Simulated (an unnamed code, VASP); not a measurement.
**KMgH3: VASP beside the unnamed code**

Wanted: the spread between two codes on one cell, functional and k mesh. The cell is taken from a series of runs on this material, whose earlier steps may have relaxed, scaled, displaced or heated it; both programs get it as it stands.

Program: the unnamed code. Level of theory: plane waves, with VASP 6.6.1 beside it; HSE06 with D3(BJ). Results are calculated unless marked as measured.

## 1. The starting structure

Symmetry: Pm-3m, No. 221, cubic system. The conventional cell has a = 4.130 Å, b = 4.130 Å, c = 4.130 Å, α = 90.00°, β = 90.00°, γ = 90.00°. Nearest to K lie 12 H at 2.92 Å. Mg has 6 H at 2.06 Å nearest. Nearest to H lie 2 Mg at 2.06 Å and 8 H at 2.92 Å and 4 K at 2.92 Å. Farther neighbours are not listed.

Coordinates:

```
K Mg H
1.0
     4.12959    0.00000    0.00000
     0.00000    4.12959    0.00000
     0.00000    0.00000    4.12959
K Mg H
1 1 3
Direct
  0.00000 0.00000 0.00000
  0.50000 0.50000 0.50000
  0.00000 0.50000 0.50000
  0.50000 0.00000 0.50000
  0.50000 0.50000 0.00000
```

## 2. VASP: single point, HSE06 with D3(BJ)

With cell and atoms fixed, the geometry can't cause a difference; cores, projectors, grids and the points listed under the comparison can.

Lines of VASP's logs that name or quote its potential files are left out.

The run reads the wave functions of an earlier VASP run, which isn't shown here.

INCAR

```
SYSTEM = KMgH3
PREC = Accurate
ENCUT = 400
EDIFF = 1E-06
NELM = 100
ISMEAR = 0
SIGMA = 0.01
LREAL = .FALSE.
ALGO = Normal
LHFCALC = .TRUE.
AEXX = 0.25
GGA = PE
HFSCREEN = 0.208
IVDW = 12
VDW_S6 = 1
VDW_S8 = 2.31
VDW_A1 = 0.383
VDW_A2 = 5.685
LASPH = .TRUE.
NBANDS = 13
PRECFOCK = Fast
LORBIT = 11
LWAVE = .FALSE.
LCHARG = .FALSE.
KPAR = 8
ISIF = 2
```

POSCAR

```
KMgH3
1.0
    4.1295919112      0.0000000000      0.0000000000
    0.0000000000      4.1295919112      0.0000000000
    0.0000000000      0.0000000000      4.1295919112
K Mg H
1 1 3
Direct
    0.0000000000      0.0000000000      0.0000000000
    0.5000000000      0.5000000000      0.5000000000
    0.0000000000      0.5000000000      0.5000000000
    0.5000000000      0.0000000000      0.5000000000
    0.5000000000      0.5000000000      0.0000000000
```

KPOINTS

```
Automatic mesh
0
Gamma
4 4 4
0 0 0
```

PAW data sets: K_sv, Mg and H (PBE family, release 64).

Command:

```bash
$ mpirun -np 8 vasp_std
```

Numbers of over 12 decimals in the logs are rounded to 6 here.

Log:

```text
[banner, memory and clock lines left out]
running    8 mpi-ranks, on    1 nodes
 distrk:  each k-point on    1 cores,    8 groups
 distr:  one band on    1 cores,    1 groups

 POSCAR found type information on POSCAR K MgH
 POSCAR found :  3 types and       5 ions
|                                                                             |
|           W    W    AA    RRRRR   N    N  II  N    N   GGGG   !!!           |
|           W    W   A  A   R    R  NN   N  II  NN   N  G    G  !!!           |
|           W    W  A    A  R    R  N N  N  II  N N  N  G       !!!           |
|           W WW W  AAAAAA  RRRRR   N  N N  II  N  N N  G  GGG   !            |
|           WW  WW  A    A  R   R   N   NN  II  N   NN  G    G                |
|           W    W  A    A  R    R  N    N  II  N    N   GGGG   !!!           |
|                                                                             |
|     For optimal performance we recommend to set                             |
|       NCORE = 2 up to number-of-cores-per-socket                            |
|     NCORE specifies how many cores store one orbital (NPAR=cpu/NCORE).      |
|     This setting can greatly improve the performance of VASP for DFT.       |
|     The default, NCORE=1 might be grossly inefficient on modern             |
|     multi-core architectures or massively parallel machines. Do your        |
|     Unfortunately you need to use the default for GW and RPA                |
|     calculations (for HF NCORE is supported but not extensively tested      |
|     yet).                                                                   |
|                                                                             |

 LDA part: xc-table for (Slater+PW92), standard interpolation
 found WAVECAR, reading the header
 POSCAR, INCAR and KPOINTS ok, starting setup
 FFT: planning ... GRIDC
 FFT: planning ... GRID_SOFT
 FFT: planning ... GRID
 reading WAVECAR
 the WAVECAR file was read successfully
 initial charge from wavefunction
 entering main loop
       N       E                     dE             d eps       ncg     rms          rms(c)
DAV:   1    -0.157584613272E+02   -0.15758E+02   -0.25744E-01   265   0.402E+00    0.108E+00
DAV:   2    -0.157614388097E+02   -0.29775E-02   -0.11216E-02   315   0.654E-01    0.648E-01
DAV:   3    -0.157613200686E+02    0.11874E-03   -0.40923E-04   357   0.165E-01    0.369E-01
DAV:   4    -0.157612732469E+02    0.46822E-04   -0.10341E-04   361   0.736E-02    0.209E-01
DAV:   5    -0.157612687963E+02    0.44506E-05   -0.36807E-05   399   0.386E-02    0.122E-01
DAV:   6    -0.157612698695E+02   -0.10732E-05   -0.81493E-06   338   0.166E-02    0.721E-02
DAV:   7    -0.157612706187E+02   -0.74920E-06   -0.20593E-06   340   0.828E-03
   1 F= -.16594003E+02 E0= -.16594003E+02  d E =-.105243E-19
```

From OUTCAR (step 2):

```text
ion  position               nearest neighbor table
   1  0.000  0.000  0.000-   2 3.58   2 3.58   2 3.58   2 3.58   2 3.58   2 3.58   2 3.58   2 3.58

  LATTYP: Found a simple cubic cell.
 ALAT       =     4.1295919112

 Subroutine GETGRP returns: Found 48 space group operations
 (whereof 48 operations were pure point group operations)

The static configuration has the point symmetry O_h .

 Found     10 irreducible k-points:

   k-points           NKPTS =     10   k-points in BZ     NKDIM =     64   number of bands    NBANDS=     13

   dimension x,y,z NGX =    28 NGY =   28 NGZ =   28
   dimension x,y,z NGXF=    56 NGYF=   56 NGZF=   56

   ENCUT  =  400.0 eV  29.40 Ry    5.42 a.u.   6.73  6.73  6.73*2*pi/ulx,y,z

   NELECT =      14.0000    total number of electrons

 k-points in reciprocal lattice and weights: Automatic mesh
   0.00000000  0.00000000  0.00000000       0.016
   0.25000000  0.00000000  0.00000000       0.094
   0.50000000  0.00000000  0.00000000       0.047
   0.25000000  0.25000000  0.00000000       0.188
   0.50000000  0.25000000  0.00000000       0.188
   0.50000000  0.50000000  0.00000000       0.047
   0.25000000  0.25000000  0.25000000       0.125
   0.50000000  0.25000000  0.25000000       0.188
   0.50000000  0.50000000  0.25000000       0.094
   0.50000000  0.50000000  0.50000000       0.016

  exchange ACFDT corr.  =         0.00000000  see jH, gK, PRB 81, 115126

 average (electrostatic) potential at core
       1 -32.0437       2 -36.6313       3 -30.3433       4 -30.3433       5 -30.3433

 E-fermi :  -1.1361

 k-point     1 :       0.0000    0.0000    0.0000
  band No.  band energies     occupation
    ...
      3     -14.6944      2.00000
      4     -14.6944      2.00000
      5      -6.8907      2.00000
      6      -1.6036      2.00000
      7      -1.6036      2.00000
      8       5.4562      0.00000
      9       5.4562      0.00000
     10       5.4562      0.00000
     11       8.2003      0.00000
     12       8.2003      0.00000
    ...

 k-point     2 :       0.2500    0.0000    0.0000
  band No.  band energies     occupation
    ...
      3     -14.6867      2.00000
      4     -14.6867      2.00000
      5      -6.3127      2.00000
      6      -2.5557      2.00000
      7      -1.4115      2.00000
      8       5.3644      0.00000
      9       5.3644      0.00000
     10       5.8796      0.00000
     11       6.9089      0.00000
     12       8.7068      0.00000
    ...

 k-point     3 :       0.5000    0.0000    0.0000
  band No.  band energies     occupation
    ...
      3     -14.6790      2.00000
      4     -14.6790      2.00000
      5      -5.2344      2.00000
      6      -3.9810      2.00000
      7      -1.1976      2.00000
      8       5.2464      0.00000
      9       5.2464      0.00000
     10       5.9552      0.00000
     11       7.1621      0.00000
     12       8.3589      0.00000
    ...

 Edisp (eV)   -0.83273

  Total      -2.26394    -2.26394    -2.26394     0.00000    -0.00000    -0.00000
  in kB     -51.50563   -51.50563   -51.50563     0.00000    -0.00000    -0.00000
  external pressure =      -51.51 kB  Pullay stress =        0.00 kB

  energy-cutoff  :      400.00
  volume of cell :       70.42
      direct lattice vectors                 reciprocal lattice vectors
     4.129591911  0.000000000  0.000000000     0.242154678  0.000000000  0.000000000
     0.000000000  4.129591911  0.000000000     0.000000000  0.242154678  0.000000000
     0.000000000  0.000000000  4.129591911     0.000000000  0.000000000  0.242154678

 POSITION                                       TOTAL-FORCE (eV/Angst)
 -----------------------------------------------------------------------------------
      0.00000      0.00000      0.00000         0.000000      0.000000      0.000000
      2.06480      2.06480      2.06480         0.000000      0.000000      0.000000
      0.00000      2.06480      2.06480         0.000000      0.000000      0.000000
      2.06480      0.00000      2.06480         0.000000      0.000000      0.000000
      2.06480      2.06480      0.00000         0.000000      0.000000      0.000000
 -----------------------------------------------------------------------------------
    total drift:                               -0.000000     -0.000000     -0.000000

  FREE ENERGIE OF THE ION-ELECTRON SYSTEM (eV)
  ---------------------------------------------------
  free  energy   TOTEN  =       -16.5940026559 eV

  energy  without entropy=      -16.5940026559  energy(sigma->0) =      -16.59400266

 total charge
# of ion       s       p       d       tot
------------------------------------------
    1        1.958   5.622   0.028   7.608
    2        0.143   0.131   0.029   0.303
    3        0.534   0.001   0.000   0.535
    4        0.534   0.001   0.000   0.535
    5        0.534   0.001   0.000   0.535
--------------------------------------------------
tot          3.702   5.756   0.057   9.515

[... 3 further parts left out ...]
```

The run ends at a pressure of -5.15 GPa.

## 3. The unnamed code: single point, HSE06 with D3(BJ)

The unnamed code runs on its default PAW (the set named soft_2) files.

The same cell, functional and mesh now go to the unnamed code.

input.yaml

```yaml
crystal:
  lattice:
    - [4.1295919112, 0.0, 0.0]
    - [0.0, 4.1295919112, 0.0]
    - [0.0, 0.0, 4.1295919112]
  atoms:
    - { symbol: K, position: [0.0, 0.0, 0.0] }
    - { symbol: Mg, position: [0.5, 0.5, 0.5] }
    - { symbol: H, position: [0.0, 0.5, 0.5] }
    - { symbol: H, position: [0.5, 0.0, 0.5] }
    - { symbol: H, position: [0.5, 0.5, 0.0] }
kpoints:
  mp_grid: { grid: [4, 4, 4] }
hamiltonian:
  xc: hse06
  dispersion: d3bj
scf:
  occupations: { method: fixed }
  n_extra_bands: 5
  lower_state_search: "off"
  convergence: { dr2_threshold: 1.0e-09 }
output:
  eigenvalues: true
basis:
  ecutwfc: 650
```

Command:

```bash
$ dft run input.yaml --threads 8 --pin off --max-ram 18432MiB --backend cpu --events-out ev --progress --plain --runs-dir out
```

Log:

```text
scf.n_extra_bands = 5 over 11 filled bands (N_el = 22.0): the run solves 16 bands
Engine: dft, aarch64-unknown-linux-gnu
Pseudopotentials: kind: paw
Pseudopotential: K, paw, valence charge 9, recommended cutoff 420 eV (normal), K.paw
Pseudopotential: Mg, paw, valence charge 10, recommended cutoff 420 eV (normal), Mg.paw
Pseudopotential: H, paw, valence charge 1, recommended cutoff 420 eV (normal), H.paw
Functional definition: HSE06
  parameter a = 0.25
  parameter omega = 0.11/bohr
  exchange = pbe_x - a*pbe_x_sr(omega) + a*exact_x_sr(omega)
  correlation = pbe_c
davidson cushion auto → on  (no smearing: the cushion is to keep the highest requested band from converging to the state above it; pin scf.eigensolver.cushion to override)
Crystal: 5 atoms, lattice volume = 70.424 Å³
Basis set: ecut = 650 eV, 2601 PW (Γ)
Bands: 16, of which v1, the nominal top of the filled ones, is band 11 counted from 1 (10 counted from 0)
Symmetry: 48 space group operations
Space group: Pm-3m (ITA 221), of the structure as read, at distance tolerance 4.1e-5 Å
k-points: 10 of 64
Non-local potential: K, projectors of the file, l = 0: 3, l = 1: 2, l = 2: 2
Non-local potential: Mg, projectors of the file, l = 0: 3, l = 1: 2, l = 2: 1
Non-local potential: H, projectors of the file, l = 0: 2, l = 1: 1
PAW form: soft (Blöchl's): semilocal exchange-correlation on the pseudo side does not see the compensation charge
PAW frozen core: K, regenerated for the run's functional, and the local potential with it (the file was generated under x = pbe(κ = 0.804, μ = 0.219515), c = pbe(β = 0.066725))
PAW frozen core: Mg, regenerated for the run's functional, and the local potential with it (the file was generated under x = pbe(κ = 0.804, μ = 0.219515), c = pbe(β = 0.066725))
PAW one-centre angular grid: K, 110 points (default); XC on 64 Gauss nodes
PAW one-centre angular grid: Mg, 110 points (default); XC on 96 Gauss nodes
PAW one-centre angular grid: H, 110 points (default); XC on 64 Gauss nodes
Initial density: superposition of atomic densities (neutral atoms: chi_scale 0, normalization atom), corrected by the library's trained network
Initial wavefunctions: pseudopotential atomic-orbital guess
Functional: x = pbe(κ = 0.804, μ = 0.219515), c = pbe(β = 0.066725), warm-up for x = pbe(κ = 0.804, μ = 0.219515) + 0.25 (exact − pbe) at short range (hse, ω = 0.207870 Å⁻¹), c = pbe(β = 0.066725); HSE06 as pw.x's `hse` composes it (authors' and Libxc's form: `xc: wpbeh`)
SCF iter   1: F=—  HF=-3511.299560 eV  |F-HF|=—  |Δ(HF+E_count)|=         —  Δρ=5.57e-4  dr2=8.19e-5  ethr=1.77e-3  ⟨swp⟩=2.4  Hψ=1247  notcnv=0
preconditioner: auto → none  [insulator: Δε(μ)=2.195 eV  Ē_g=13.492 eV  n_scr=18 (ndim 8)  ℏωp=15.3 eV  f_vac=0.000]
iter 2 solved again at ethr=3.55e-8 eV; its pass at ethr=3.72e-7 eV (dr2=7.81e-6 eV) is discarded
SCF iter   2: F=-3511.299690 eV  HF=-3511.299654 eV  |F-HF|=3.65e-5  |Δ(HF+E_count)|=   9.40e-5  Δρ=2.40e-4  dr2=7.80e-6  ethr=3.55e-8  ⟨swp⟩=2.5  Hψ=929  notcnv=0  defer=1
SCF 1 stopped early in 2 iterations: F = -3511.299690 eV  dr2 = 7.80e-6
  greatest PAW one-centre occupation: 1.000 electrons in one spin orbital (limit 2), on the Mg atom at site 1 (counted from 0), in its partial waves of l = 0
Initial density: handed on by an earlier stage of this run
Initial wavefunctions: those handed on with the density
Functional: x = pbe(κ = 0.804, μ = 0.219515) + 0.25 (exact − pbe) at short range (hse, ω = 0.207870 Å⁻¹), c = pbe(β = 0.066725); HSE06 as pw.x's `hse` composes it (authors' and Libxc's form: `xc: wpbeh`)
Exchange kernel: α = 0.2500, screened, ω = 0.2079 Å⁻¹, Wigner–Seitz truncation, v(0) = 1037.4539 eV·Å³, q-mesh 4×4×4, nearest image of the exchange supercell L = 16.52 Å, pair-density grid 24×24×24, without the augmentation charges, whose exchange is taken in its separable form by FFT convolution over the k-point mesh (sized by the pseudopotential files, 36×36×36 at the most), smooth part of the exact exchange by density-matrix convolution
Frozen-core exchange: fock
SCF iter   1: F=—  HF=-3512.678054 eV  |F-HF|=—  |Δ(HF+E_count)|=         —  Δρ=2.95e-3  dr2=2.76e-3  ethr=3.55e-7  ⟨swp⟩=8.4  Hψ=947  notcnv=0
preconditioner: auto → none  [insulator: Δε(μ)=3.148 eV  Ē_g=15.248 eV  n_scr=18 (ndim 8)  ℏωp=15.3 eV  f_vac=0.000]
SCF iter   2: F=—  HF=-3512.676684 eV  |F-HF|=—  |Δ(HF+E_count)|=   1.37e-3  Δρ=1.13e-3  dr2=6.27e-4  ethr=3.55e-7  ⟨swp⟩=4.5  Hψ=587  notcnv=0
SCF iter   3: F=—  HF=-3512.676632 eV  |F-HF|=—  |Δ(HF+E_count)|=   5.20e-5  Δρ=2.13e-4  dr2=2.84e-4  ethr=3.55e-7  ⟨swp⟩=3.0  Hψ=490  notcnv=0
SCF iter   4: F=—  HF=-3512.679540 eV  |F-HF|=—  |Δ(HF+E_count)|=   2.91e-3  Δρ=2.86e-4  dr2=5.05e-5  ethr=5.21e-8  ⟨swp⟩=5.9  Hψ=695  notcnv=0
SCF iter   5: F=—  HF=-3512.679520 eV  |F-HF|=—  |Δ(HF+E_count)|=   2.00e-5  Δρ=2.35e-5  dr2=3.78e-6  ethr=5.21e-8  ⟨swp⟩=3.3  Hψ=484  notcnv=0
SCF iter   6: F=-3512.679551 eV  HF=-3512.679551 eV  |F-HF|=8.58e-7  |Δ(HF+E_count)|=   3.10e-5  Δρ=4.64e-5  dr2=1.56e-6  ethr=4.15e-10  ⟨swp⟩=6.4  Hψ=710  notcnv=0  defer=6
SCF 2 stopped early in 6 iterations: F = -3512.679551 eV  dr2 = 1.56e-6
hybrid outer 1: dexx = +3.161e-3 eV, tail = 3.71e-5 eV
Exchange kernel: α = 0.2500, screened, ω = 0.2079 Å⁻¹, Wigner–Seitz truncation, v(0) = 1037.4539 eV·Å³, q-mesh 4×4×4, nearest image of the exchange supercell L = 16.52 Å, pair-density grid 24×24×24, without the augmentation charges, whose exchange is taken in its separable form by FFT convolution over the k-point mesh (sized by the pseudopotential files, 36×36×36 at the most), smooth part of the exact exchange by density-matrix convolution
Frozen-core exchange: fock
SCF iter   1: F=—  HF=-3512.679495 eV  |F-HF|=—  |Δ(HF+E_count)|=         —  Δρ=4.40e-5  dr2=6.92e-7  ethr=8.44e-7  ⟨swp⟩=2.4  Hψ=364  notcnv=0
preconditioner: auto → none  [insulator: Δε(μ)=3.185 eV  Ē_g=15.267 eV  n_scr=18 (ndim 8)  ℏωp=15.3 eV  f_vac=0.000]
iter 2 solved again at ethr=2.04e-10 eV; its pass at ethr=2.99e-9 eV (dr2=4.49e-8 eV) is discarded
SCF iter   2: F=—  HF=-3512.679495 eV  |F-HF|=—  |Δ(HF+E_count)|=   2.96e-7  Δρ=1.69e-5  dr2=6.63e-8  ethr=2.04e-10  ⟨swp⟩=2.4  Hψ=893  notcnv=0  defer=1
SCF iter   3: F=—  HF=-3512.679495 eV  |F-HF|=—  |Δ(HF+E_count)|=   1.08e-7  Δρ=5.72e-6  dr2=9.26e-9  ethr=2.04e-10  ⟨swp⟩=4.1  Hψ=465  notcnv=0  defer=1
SCF iter   4: F=-3512.679495 eV  HF=-3512.679495 eV  |F-HF|=1.52e-10  |Δ(HF+E_count)|=   1.92e-9  Δρ=1.26e-6  dr2=3.73e-10  ethr=3.10e-11  ⟨swp⟩=3.4  Hψ=461  notcnv=0  defer=1
SCF 3 converged in 4 iterations: F = -3512.679495 eV  dr2 = 3.73e-10
hybrid outer 2: dexx = +1.229e-7 eV, tail = 1.34e-8 eV, Δε = 2.10e-3 eV (about 9.27e-5 eV left of the loop's levels)
the search or the solves at the SCF's close seem to have found levels that the self-consistency loop had missed (the run counts 1). By its estimate they hold under 1e-12 electrons; where the run keeps them, the occupations were computed again with them
hybrid SCF converged: 2 outer / 10 inner (+2 warm-up), last move |dexx| = 1.23e-7 eV, tail = 1.34e-8 eV
Stability not checked: this state was not tested for a lower state beside it, because the functional holds exact exchange (a hybrid, or Hartree-Fock), whose exchange loop this test does not read (fock_operator; see scf.lower_state_search)
Free energy (F): -3512.679495 eV
Frozen-core exchange: fock
Harris-Foulkes:  -3512.679495 eV  (|F-HF|=1.52e-10)
Internal energy: -3512.679495 eV  (E = F + TS)
E sigma→0 (E₀):  -3512.679495 eV
Fermi energy:    1.840421 eV
--- Per-component energies (eV) ---
  E_band       = -541.053280
  E_kinetic    = 369.634258
  E_local      = -2312.188804  (includes V_loc(G=0)·N_el)
  E_nonlocal   = 111.093803
  E_hartree    = 820.629292
  E_xc         = -153.792765
  E_vxc        = -189.164248  (∫ρ·V_xc dr)
  E_exx        = -80.494278  (= α·E_x^exact, valence–valence)
  E_paw        = -1033.711726  (= ΣΔE_a)
  E_vpaw       = -0.698587  (= ΣTr[D̂ρ^β])
  E_aug_tail   = -0.000028  (compensation charges beyond the density's cutoff)
  E_ewald      = -1232.840324
  E_disp       = -0.832914  (pairwise vdW)
  E_core_change = -0.176009  (= ΣΔE_core)
  E_smearing   = -0.000000  (= −TS)
  E_closure    = 0.000000  (closes the sum)
  Σ components = -3512.679495   (vs F -3512.679495, Δ=-4.55e-13)
--- Band table (eV; the first three rows and the last of 10) ---
  k-point 0: bands = [... 7 lower, -11.6254, -3.8371, 1.4339, 1.4339, 8.5160, 8.5160, 8.5160, 11.2423, ... 1 higher]
  k-point 1: bands = [... 7 lower, -11.6177, -3.2586, 0.4885, 1.6256, 8.4233, 8.4233, 8.9357, 9.9524, ... 1 higher]
  k-point 2: bands = [... 7 lower, -11.6100, -2.1800, -0.9321, 1.8404, 8.3042, 8.3042, 8.9993, 10.2004, ... 1 higher]
  k-point 9: bands = [... 7 lower, -11.7310, -0.2703, -0.2703, -0.2703, 5.0246, 8.4065, 8.4065, 8.4065, ... 1 higher]
```

Run time: 5 s. Hardware: 8 threads of Arm Neoverse V1, shared host; peak memory 1.8 GiB.

## 4. Comparison

Known differences besides the potentials themselves: exact exchange at q = 0 is treated differently, which shows on coarse meshes; VASP keeps PBE cores, the unnamed code makes them for the functional; fixed occupations in the unnamed code, narrow Gaussian smearing in VASP; the data sets hold 22 valence electrons in the unnamed code (on its default PAW (the set named soft_2) files) and 14 in VASP; the cutoff is 650 eV in the unnamed code and 400 eV in VASP; VASP takes a coarser grid for exact exchange (PRECFOCK = Fast). Total energies have different zeros and are not compared.

Compared:

```
              quantity  unnamed  VASP  difference
gap on the k mesh (eV)   3.184  3.135      +0.050
```

A gap on the mesh is an upper bound, since the band edges may lie between its points.

## 5. Summary of results

```yaml
difference_in_gap_on_the_k_mesh_single_point_hse06_with_d3_bj: 0.050 eV
```

In words: The difference in gap on the k mesh is 0.050 eV (single point, HSE06 with D3(BJ)), within the 0.08 eV picked in this series as the mark of a large difference. The data sets hold unlike numbers of valence electrons (22 in the unnamed code and 14 in VASP), so part of the differences may come from the potentials. Such differences can come from data sets, numerical settings and the points named under the comparisons, not from the functional's error against experiment.

[Lines on the potential files, build, host, timing and source positions are cut from VASP's logs without a mark.]

[Logs are printed without paths, hosts, clocks, repeated set-up lines and the standing remarks that a program may print on its own settings, such as how far it seeks lower states.]

[Hosts, paths, dates, database ids (printed as entryN), source tags and the programs' standing remarks are cut or masked in the printed files.]

[VASP runs that did not converge can be left out without a line of their own.]
